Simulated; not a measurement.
# MnNiO3 (R-3): reference runs

How does MnNiO3 come out in PBEsol? The cell is run as given and disturbed.

Program: an electronic-structure code. These are calculated values, not measurements. Logs are shortened: lines on timing, memory, paths and dates and some standing lists are left out, and cuts for length are marked.

**1. Starting point**

Symmetry: R-3, No. 148, trigonal system. Conventional cell: a = 4.910 Å, b = 4.910 Å, c = 13.581 Å, α = 90.00°, β = 90.00°, γ = 120.00°. Ni (site symmetry 3) has 6 O at 1.99 to 2.10 Å as nearest neighbours. Around Mn (site symmetry 3) lie 6 O at 1.89 to 1.93 Å. O (site symmetry 1) is surrounded by 2 Mn at 1.89 to 1.93 Å and 2 Ni at 1.99 to 2.10 Å.

The cell comes from a database or a generator and needn't be the stable form of this composition.

**2. Single point, PBEsol, collinear spin, ferromagnetic start**

The input, input.yaml:

```yaml
crystal:
  lattice:
    - [2.4549767645, 1.4173814958, 4.5270045754]
    - [-2.4549767645, 1.4173814958, 4.5270045754]
    - [0.0, -2.8347629916, 4.5270045754]
  atoms:
    - { symbol: Ni, position: [0.64727871, 0.64727871, 0.64727871], spin: 1.0 }
    - { symbol: Ni, position: [0.35272129, 0.35272129, 0.35272129], spin: 1.0 }
    - { symbol: Mn, position: [0.84288393, 0.84288393, 0.84288393], spin: 4.0 }
    - { symbol: Mn, position: [0.15711607, 0.15711607, 0.15711607], spin: 4.0 }
    - { symbol: O, position: [0.4390676, 0.77102588, 0.0540418] }
    - { symbol: O, position: [0.0540418, 0.4390676, 0.77102588] }
    - { symbol: O, position: [0.77102588, 0.0540418, 0.4390676] }
    - { symbol: O, position: [0.9459582, 0.5609324, 0.22897412] }
    - { symbol: O, position: [0.5609324, 0.22897412, 0.9459582] }
    - { symbol: O, position: [0.22897412, 0.9459582, 0.5609324] }
hamiltonian:
  xc: pbesol
  pseudopotentials: { kind: paw }
magnetization:
  spin_polarized: true
kpoints:
  mp_grid: { grid: [7, 7, 7] }
scf:
  occupations: { method: fermi_dirac, width: 0.05 }
output:
  forces: true
  stress: true
  eigenvalues: true
```

Potentials or basis: built-in PAW.

On the command line:

```bash
$ dft run input.yaml --threads 4 --pin off --max-ram 11264MiB --backend cpu --events-out ev --progress --plain --runs-dir out
```

What it wrote:

```text
Warning: RAYON_NUM_THREADS=4 ignored (pool sized by the plan → 4); use --threads N
Engine: dft, x86_64-unknown-linux-gnu
Pseudopotentials: kind: paw
Pseudopotential: Ni, paw, valence charge 18, recommended cutoff 420 eV (normal), Ni.paw
Pseudopotential: Mn, paw, valence charge 15, recommended cutoff 420 eV (normal), Mn.paw
Pseudopotential: O, paw, valence charge 6, recommended cutoff 420 eV (normal), O.paw
Functional definition: PBEsol
  exchange = pbesol_x
  correlation = pbesol_c
Crystal: 10 atoms, lattice volume = 94.514 Å³
Basis set: ecut = 420 eV, 1839 PW (Γ), exchange–correlation on 72×72×72 points (8 copies of the dense FFT grid, shifted against one another)
Bands: 68, of which v1, the nominal top of the filled ones, is band 51 counted from 1 (50 counted from 0)
Symmetry: 6 space group operations
Space group: R-3 (ITA 148), of the structure as read, at distance tolerance 4.6e-5 Å
Magnetic group: BNS 148.17 (UNI 1247), of the structure as read, at distance tolerance 4.6e-5 Å
k-points: 60 of 343
Non-local potential: Ni, projectors of the file, l = 0: 3, l = 1: 2, l = 2: 3, l = 3: 1
Non-local potential: Mn, projectors of the file, l = 0: 3, l = 1: 2, l = 2: 3, l = 3: 1
Non-local potential: O, projectors of the file, l = 0: 2, l = 1: 2, l = 2: 1
PAW form: soft (Blöchl's): semilocal exchange-correlation on the pseudo side does not see the compensation charge
PAW frozen core: Ni, regenerated for the run's functional, and the local potential with it (the file was generated under x = pbe(κ = 0.804, μ = 0.2195149727645171), c = pbe(β = 0.06672455060314922))
PAW frozen core: Mn, regenerated for the run's functional, and the local potential with it (the file was generated under x = pbe(κ = 0.804, μ = 0.2195149727645171), c = pbe(β = 0.06672455060314922))
PAW frozen core: O, regenerated for the run's functional, and the local potential with it (the file was generated under x = pbe(κ = 0.804, μ = 0.2195149727645171), c = pbe(β = 0.06672455060314922))
PAW one-centre angular grid: Ni, 590 points (default); XC on 64 Gauss nodes
[... 45 lines left out ...]
Harris-Foulkes:  -22711.041327 eV  (|F-HF|=1.14e-8)
Internal energy: -22711.041217 eV  (E = F + TS)
E sigma→0 (E₀):  -22711.041272 eV
Entropy (-TS):   -0.000110 eV (-0.011 meV/atom)
Fermi energy:    11.878934 eV
--- Per-component energies (eV) ---
  E_band       = -1313.555419
  E_kinetic    = 2197.710169
  E_local      = -14211.619677  (includes V_loc(G=0)·N_el)
  E_nonlocal   = 2051.348182
  E_hartree    = 5774.597739
  E_xc         = -824.752396
  E_vxc        = -1060.671868  (∫ρ·V_xc dr)
  E_paw        = -6636.519914  (= ΣΔE_a)
  E_vpaw       = -1839.529371  (= ΣTr[D̂ρ^β])
  E_aug_tail   = 0.015495  (compensation charges beyond the density's cutoff)
  E_ewald      = -11062.766422
  E_core_change = 0.945606  (= ΣΔE_core)
  E_smearing   = -0.000110  (= −TS)
  E_closure    = -0.000000  (closes the sum)
  Σ components = -22711.041327   (vs F -22711.041327, Δ=0.00e0)
--- Forces (eV/Å), atoms counted from 1 ---
  atom   1  Ni     0.00000000    -0.00000000    -0.32208473
  atom   2  Ni    -0.00000000     0.00000000     0.32208473
  atom   3  Mn    -0.00000000     0.00000000     0.53380569
  atom   4  Mn     0.00000000    -0.00000000    -0.53380569
  atom   5  O      0.09320492    -0.00227442    -0.03091212
  atom   6  O     -0.04463275     0.08185503    -0.03091212
  atom   7  O     -0.04857216    -0.07958062    -0.03091212
  atom   8  O      0.04463275    -0.08185503     0.03091212
  atom   9  O     -0.09320492     0.00227442     0.03091212
  atom  10  O      0.04857216     0.07958062     0.03091212
  max |Σ_I F_I| component: 1.18e-16 eV/Å
--- Stress (GPa, compression-positive) ---
       -9.749329      -0.000004       0.000000
        0.000004      -9.749329      -0.000000
        0.000000      -0.000000      -7.552680
  P = ⅓ Tr σ = -9.0171 GPa (-90.171 kbar)
--- Band table (eV; the first three rows and the last of 120) ---
  k-point 0 ↑: bands = ["-90.4566", "-90.4544", "-69.7024", "-69.6877", "-51.0523", "-51.0500", "-51.0180", "-51.0180", "-51.0025", "-51.0025", "-38.5661", "-38.5661", "-38.5560", "-38.5341", "-38.4876", "-38.4876", "-8.2848", "-6.4610", "-6.4367", "-6.4367", "-6.3887", "-6.3887", "4.0111", "5.1062", "5.2202", "5.2202", "5.2276", "5.2276", "6.0570", "6.0570", "6.3856", "6.7026", "6.7026", "7.2330", "8.0559", "8.4828", "8.4828", "9.2157", "9.2210", "9.2210", "9.7266", "9.8016", "9.8016", "9.9724", "10.2718", "10.2718", "10.6428", "10.6428", "11.3766", "11.3766", "11.4015", "11.4108", "12.3987", "12.3987", "12.5975", "12.5975", "14.0105", "14.0105", "14.3635", "14.3635", "16.5150", "20.1215", "22.6357", "22.8255", "23.0548", "23.0548", "23.3409", "24.3555"]
  k-point 1 ↑: bands = ["-90.4565", "-90.4545", "-69.7017", "-69.6883", "-51.0522", "-51.0501", "-51.0182", "-51.0173", "-51.0031", "-51.0023", "-38.5674", "-38.5640", "-38.5543", "-38.5353", "-38.4904", "-38.4864", "-8.1975", "-6.5311", "-6.4688", "-6.4490", "-6.4065", "-6.3783", "4.1081", "4.9041", "5.0570", "5.2104", "5.3183", "5.4381", "6.1069", "6.1735", "6.2182", "6.6568", "6.8527", "7.5792", "7.9186", "8.4441", "8.5010", "8.8595", "9.0334", "9.2218", "9.6786", "9.8482", "9.9010", "9.9562", "10.2808", "10.3170", "10.6856", "10.7522", "11.2419", "11.3601", "11.3760", "11.4484", "12.4246", "12.4593", "12.6254", "12.7280", "13.9129", "13.9605", "14.2269", "14.2814", "16.9051", "20.4178", "22.0483", "22.4660", "22.6805", "23.1994", "23.5161", "24.6753"]
  k-point 2 ↑: bands = ["-90.4562", "-90.4547", "-69.7000", "-69.6901", "-51.0520", "-51.0505", "-51.0186", "-51.0157", "-51.0046", "-51.0018", "-38.5700", "-38.5589", "-38.5491", "-38.5382", "-38.4977", "-38.4838", "-7.9513", "-6.7737", "-6.5255", "-6.4768", "-6.4116", "-6.3715", "4.2990", "4.7911", "4.9135", "5.2090", "5.4005", "5.6032", "6.0410", "6.2708", "6.3887", "6.6763", "7.0691", "7.6705", "7.9637", "8.1646", "8.3409", "8.5201", "8.7298", "9.1133", "9.6224", "9.7733", "10.0446", "10.1351", "10.3433", "10.4866", "10.8095", "10.9035", "11.0485", "11.2885", "11.3057", "11.4027", "12.5733", "12.6347", "12.7425", "13.0091", "13.6367", "13.7882", "13.9461", "14.0550", "17.8621", "20.6898", "21.5971", "21.9818", "22.0176", "23.1709", "24.0039", "24.7351"]
  k-point 59 ↓: bands = ["-92.1813", "-92.1795", "-66.8446", "-66.8296", "-52.7470", "-52.7450", "-52.6905", "-52.6897", "-52.6768", "-52.6760", "-35.8013", "-35.7967", "-35.7473", "-35.7228", "-35.7114", "-35.7073", "-7.7595", "-7.2429", "-6.6094", "-6.5619", "-6.5220", "-6.5006", "5.0337", "5.1141", "5.4052", "5.5615", "5.7454", "5.8445", "6.0545", "6.2023", "6.2287", "6.6014", "6.7134", "6.9877", "7.8794", "8.0965", "8.2468", "8.3103", "8.4825", "8.7123", "9.8954", "9.9408", "10.1155", "10.2227", "10.2910", "10.3246", "10.7665", "10.8993", "11.0796", "11.1967", "12.6819", "12.8550", "12.9108", "13.0338", "13.2905", "13.3417", "14.5320", "14.5771", "14.8205", "14.9616", "18.9554", "19.4793", "21.8351", "22.6365", "22.9863", "23.4109", "24.3590", "24.6055"]
```

Wall time 21 s (4 threads of Intel Xeon Platinum 8488C (Sapphire Rapids), shared host); peak memory 1.2 GiB.

What came out:

* Free energy: -22711.0413 eV
* Pressure: -9.0 GPa
* Largest force: 0.534 eV/Å
* Band gap on the k mesh: 0.76 eV, indirect (least direct gap 0.76 eV)
* Net moment: 2.00 μB per cell
* Absolute moment: 8.59 μB per cell
* Site moments: Ni -1.33; Mn +2.25; O -0.08 μB

Forces on the atoms (eV/Å):
```
Ni   0.000  0.000 -0.322
Ni   0.000  0.000  0.322
Mn   0.000  0.000  0.534
Mn   0.000  0.000 -0.534
O    0.093 -0.002 -0.031
O   -0.045  0.082 -0.031
O   -0.049 -0.080 -0.031
O    0.045 -0.082  0.031
O   -0.093  0.002  0.031
O    0.049  0.080  0.031
```

Stress tensor (GPa, compression positive):
```
-9.75  0.00  0.00
 0.00 -9.75  0.00
 0.00  0.00 -7.55
```

Caveat: odd divisions of the mesh miss points on the zone boundary, where band edges often lie, so the gap on the mesh can be too wide; the pressure holds a Pulay correction of +0.9 GPa for the finite cutoff; only a ferromagnetic start was run, and an antiferromagnetic order may lie lower in energy; the PAW data sets come from PBE, with cores solved anew for the run's functional, which leaves a small shift of forces and pressure; the starting moments weren't kept. PBEsol gaps usually lie below the measured ones, often by a third to a half.

**3. Single point, PBEsol, collinear spin, ferromagnetic start (atoms moved at random, drawn with an rms of 0.05 Å)**

The input, input.yaml:

```yaml
crystal:
  lattice:
    - [2.4549767645, 1.4173814958, 4.5270045754]
    - [-2.4549767645, 1.4173814958, 4.5270045754]
    - [0.0, -2.8347629916, 4.5270045754]
  atoms:
    - { symbol: Ni, position: [0.637555, 0.644924, 0.653864], spin: 1.0 }
    - { symbol: Ni, position: [0.351987, 0.361937, 0.345697], spin: 1.0 }
    - { symbol: Mn, position: [0.856042, 0.849305, 0.836559], spin: 4.0 }
    - { symbol: Mn, position: [0.151282, 0.16453, 0.155784], spin: 4.0 }
    - { symbol: O, position: [0.438558, 0.773199, 0.059577] }
    - { symbol: O, position: [0.062025, 0.438509, 0.759546] }
    - { symbol: O, position: [0.761746, 0.064491, 0.43659] }
    - { symbol: O, position: [0.939293, 0.562006, 0.224897] }
    - { symbol: O, position: [0.56857, 0.23724, 0.932611] }
    - { symbol: O, position: [0.222251, 0.948056, 0.563697] }
hamiltonian:
  xc: pbesol
  pseudopotentials: { kind: paw }
magnetization:
  spin_polarized: true
kpoints:
  mp_grid: { grid: [7, 7, 7] }
scf:
  occupations: { method: fermi_dirac, width: 0.05 }
output:
  forces: true
  stress: true
  eigenvalues: true
```

Potentials or basis: built-in PAW.

On the command line:

```bash
$ dft run input.yaml --threads 4 --pin off --max-ram 11264MiB --backend cpu --events-out ev --progress --plain --runs-dir out
```

Run time: 1.7 min. Hardware: 4 threads of Intel Xeon Platinum 8488C (Sapphire Rapids), shared host; peak memory 2.4 GiB.

The run converged. Its results:

| Item | Value |
| --- | --- |
| Free energy | -22710.8953 eV |
| Pressure | -9.0 GPa |
| Largest force | 1.628 eV/Å |
| Band gap on the k mesh | 0.63 eV, indirect (least direct gap 0.64 eV) |
| Net moment | 2.00 μB per cell |
| Absolute moment | 8.56 μB per cell |
| Site moments | Ni -1.33, -1.31; Mn +2.15, +2.26; O -0.10, -0.09, -0.08, -0.06, -0.05 μB |

Forces in eV/Å, atoms in the order of the input:
```
Ni  -0.080  0.684  0.344
Ni   0.104 -0.149  0.308
Mn  -0.905 -0.774 -1.110
Mn   0.509  0.378 -1.138
O   -0.006  0.364 -0.062
O   -0.523 -0.291  0.361
O    0.492 -0.033  0.183
O    0.140 -0.108  0.738
O   -0.109 -0.830 -0.151
O    0.377  0.762  0.527
```

Stress tensor (GPa, compression positive):
```
-10.33  -0.54  -0.13
 -0.54  -8.48   0.77
 -0.13   0.77  -8.18
```

Levels at points of the mesh, in eV from the valence-band top:
Spin up:
| k point | band 48 | band 49 | band 50 | band 51 | band 52 | band 53 | band 54 | band 55 | band 56 | band 57 |
| --- | --- | --- | --- | --- | --- | --- | --- | --- | --- | --- |
| (0.00, 0.00, 0.00) | -0.90 | -0.15 | -0.12 | -0.05 | -0.02 | 0.83 | 0.89 | 1.03 | 1.08 | 2.35 |
Spin down:
```csv
k point,band 47,band 48,band 49,band 50,band 51,band 52,band 53,band 54
"(0.00, 0.00, 0.00)",-0.83,-0.79,-0.55,-0.46,1.30,1.39,1.40,1.52
```

Caveat: odd divisions of the mesh miss points on the zone boundary, where band edges often lie, so the gap on the mesh can be too wide; the pressure holds a Pulay correction of +0.9 GPa for the finite cutoff; only a ferromagnetic start was run, and an antiferromagnetic order may lie lower in energy; the PAW data sets come from PBE, with cores solved anew for the run's functional, which leaves a small shift of forces and pressure; the starting moments weren't kept. A k mesh can miss the band edges.
